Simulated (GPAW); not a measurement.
CuO:

```
CELL_PARAMETERS angstrom
4.16094 0.00000 0.00000
0.00000 4.16094 0.00000
0.00000 0.00000 3.88764
ATOMIC_POSITIONS crystal
Cu 0.50000 0.00000 0.50000
Cu 0.00000 0.50000 0.50000
Cu 0.00000 0.00000 0.00000
O 0.00000 0.00000 0.50000
O 0.50000 0.00000 0.00000
O 0.00000 0.50000 0.00000
```

Measurements of this composition are mostly on another form, of space group No. 15.

* Program: GPAW 26.7.0
* Task: relaxation of cell and atoms
* Functional: PBEsol
* Dispersion: D3(BJ)
* Potentials or basis: PAW data sets generated in the run's folder for this functional
* Cutoff: 800 eV
* Basis: pw
* k mesh: 4 × 4 × 4
* Occupations: fermi-dirac, width 0.05 eV
* Spin: no spin polarisation

At the start: pressure -6.2 GPa; volume 11.22 Å³/atom.

Task: How do energy, volume and symmetry change on relaxing?

Result: Over 25 steps the energy falls by 9.3 meV/atom and the volume is 10.68 Å³/atom (-4.8 %); space group P4/mmm (No. 123, to 0.05 Å).

Step by step:
```
step  energy change (eV)  largest force (eV/Å)  pressure (GPa)  volume (Å³)
   1              0.0000                0.0000           -6.23        67.31
   2             -0.0053                0.0000           -5.90        67.16
   3             -0.0139                0.0000           -5.27        66.88
   4             -0.0246                0.0000           -4.34        66.47
   5             -0.0347                0.0000           -3.16        65.97
   6             -0.0412                0.0000           -1.78        65.40
   7             -0.0434                0.0000           -0.32        64.81
   8             -0.0422                0.0000            1.02        64.26
   9             -0.0425                0.0000            1.00        64.27
  10             -0.0429                0.0000            0.95        64.28
  11             -0.0435                0.0000            0.88        64.29
  12             -0.0443                0.0000            0.78        64.31
  13             -0.0451                0.0000            0.66        64.34
  14             -0.0460                0.0000            0.53        64.37
  15             -0.0469                0.0000            0.38        64.40
  16             -0.0480                0.0000            0.20        64.43
  17             -0.0491                0.0000            0.00        64.47
  18             -0.0504                0.0000           -0.22        64.50
  19             -0.0515                0.0000           -0.44        64.53
  20             -0.0526                0.0000           -0.65        64.55
  21             -0.0537                0.0000           -0.82        64.55
  22             -0.0545                0.0000           -0.91        64.50
  23             -0.0552                0.0000           -0.89        64.42
  24             -0.0557                0.0000           -0.73        64.27
  25             -0.0559                0.0000           -0.41        64.08
```

Final structure:
```yaml
crystal:
  lattice:
    - [4.05704, 0.00000, 0.00000]
    - [0.00000, 4.05704, 0.00000]
    - [0.00000, 0.00000, 3.89301]
  atoms:
    - { symbol: Cu, position: [0.50000, 0.00000, 0.50000] }
    - { symbol: Cu, position: [0.00000, 0.50000, 0.50000] }
    - { symbol: Cu, position: [0.00000, 0.00000, 0.00000] }
    - { symbol: O, position: [0.00000, 0.00000, 0.50000] }
    - { symbol: O, position: [0.50000, 0.00000, 0.00000] }
    - { symbol: O, position: [0.00000, 0.50000, 0.00000] }
```

Caveat: the k mesh is coarse (spacing up to 0.40 Å⁻¹), so the values aren't converged; with this Cu data set, volumes or pressures lay over 1.5 % or 2 GPa off other programs in two to four cells of ten; the real-space grid changes only in steps as the cell moves; an odd number of electrons without spin polarisation forces a metal; a magnetic or distorted state may lie lower; the run has no spin polarisation; pairwise dispersion overbinds metals, which lowers pressure and volume.

The PBEsol+D3(BJ) cell relaxation behind this (6 atoms in its input) took 18 min of wall time on one thread of Arm Neoverse V2. The host was shared with other jobs.
